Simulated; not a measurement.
# CsHgCl3: parities and Z2 indices, calculated with an electronic-structure code

Space group Pm-3m (No. 221), 5 atoms in the cell of the first input below: a = 5.440 Å, b = 5.440 Å, c = 5.440 Å, α = 90.00°, β = 90.00°, γ = 90.00°.

The structure is a measured one, not always of the ambient phase, taken without relaxation (pressure -0.6 GPa with this functional, without spin–orbit coupling). Functional: PBE.

Input:

```yaml
crystal:
  lattice:
    - [5.4400001802, 0.0, 0.0]
    - [0.0, 5.4400001802, 0.0]
    - [0.0, 0.0, 5.4400001802]
  atoms:
    - { symbol: Cs, position: [0.0, 0.0, 0.0] }
    - { symbol: Hg, position: [0.5, 0.5, 0.5] }
    - { symbol: Cl, position: [0.0, 0.5, 0.5] }
    - { symbol: Cl, position: [0.5, 0.0, 0.5] }
    - { symbol: Cl, position: [0.5, 0.5, 0.0] }
basis:
  ecutwfc: 420
  ecutrho_ratio: 4
kpoints:
  mp_grid: { grid: [4, 4, 4] }
hamiltonian:
  xc: pbe
scf:
  occupations: { method: gaussian, width: 0.05 }
output:
  forces: true
  stress: true
  eigenvalues: true
  populations: true
  topological_invariants: true
magnetization:
  noncollinear: true
  spin_orbit: true
```

```bash
dft run input.yaml --threads 8 --pin off --max-ram 15360MiB --backend cpu --events-out ev --progress --plain --runs-dir out
```

Time: 27 s on 8 threads of Intel(R) Xeon(R) Platinum 8175M CPU @ 2.50GHz (Skylake/Cascade Lake) (shared host), peak memory 1.5 GiB.

Without spin–orbit coupling the gap on a 6×6×6 mesh is 0.00 eV (the bands touch or overlap there). With it, in a separate run (self-consistent on 6×6×6, bands on 6×6×6), the bands overlap in energy by 0.58 eV (an overlap on a mesh is a lower bound, as the extrema may lie between its points). The indices are those of the lowest 50 bands, and their direct separation from the next band is open.

Odd-parity bands among them at the eight time-reversal-invariant momenta (inversion centre at 0.000 0.000 0.000):

```
          k  odd bands
0.0 0.0 0.0         30
0.0 0.0 0.5         28
0.0 0.5 0.0         28
0.0 0.5 0.5         22
0.5 0.0 0.0         28
0.5 0.0 0.5         22
0.5 0.5 0.0         22
0.5 0.5 0.5         36
```

Question: What are the Z2 indices by the rule of Fu and Kane?

Answer: Each Kramers pair counts once, so δ = (−1)^(odd bands / 2): −, +, +, −, +, −, −, +. The product of all eight gives ν0, the products over the planes k_i = 1/2 the weak indices: (0;000). The Wilson-loop planes give (0;000).

Question: The cell is scaled in volume by 0.96 and 1.05 with the atoms carried along. Do the indices change?

Answer: No.

```json
{"volume ratio": "0.96", "pressure with spin–orbit coupling (GPa)": "0.3", "smallest direct separation sampled (eV)": "0.574", "at k": "0.00 0.00 0.00", "separation": "open", "Z2": "(0;000)"}
{"volume ratio": "1.00", "pressure with spin–orbit coupling (GPa)": "-0.8", "smallest direct separation sampled (eV)": "0.441", "at k": "0.00 0.00 0.00", "separation": "open", "Z2": "(0;000)"}
{"volume ratio": "1.05", "pressure with spin–orbit coupling (GPa)": "-1.8", "smallest direct separation sampled (eV)": "0.289", "at k": "0.00 0.00 0.00", "separation": "open", "Z2": "(0;000)"}
```

Caveats: Z2 indices don't see topology that rests on crystal symmetry, and an even number of inversions cancels; bands overlap in energy, so the bands counted are not the filled states; the k-mesh was not tested.

The trivial indices reflect an ordinary ionic band order. At all eight momenta the odd-band counts are exactly those of filled Cs 5s and 5p, Hg 5s, 5p and 5d, and Cl 3s and 3p shells with Hg 6s left empty, so the alternating signs of δ come from the atomic positions rather than from band inversion.

The direct separation at Γ shrinks steadily on expansion, from 0.574 to 0.289 eV. There, inversion symmetry forbids the Hg 6s state from mixing with Cl 3p but allows an antibonding combination with Cl 3s. Longer Hg–Cl contacts weaken that repulsion and probably lower the conduction state towards the Cl 3p bands.

The semimetallic overlap disagrees with the known insulating character of this closed-shell Hg(II) chloride. The likely cause is PBE's underestimation of the gap, probably aided by the undistorted cubic structure, since Hg(II) prefers two short, nearly linear bonds to chlorine. A larger gap between the same Cl 3p and Hg 6s states would leave the indices trivial.
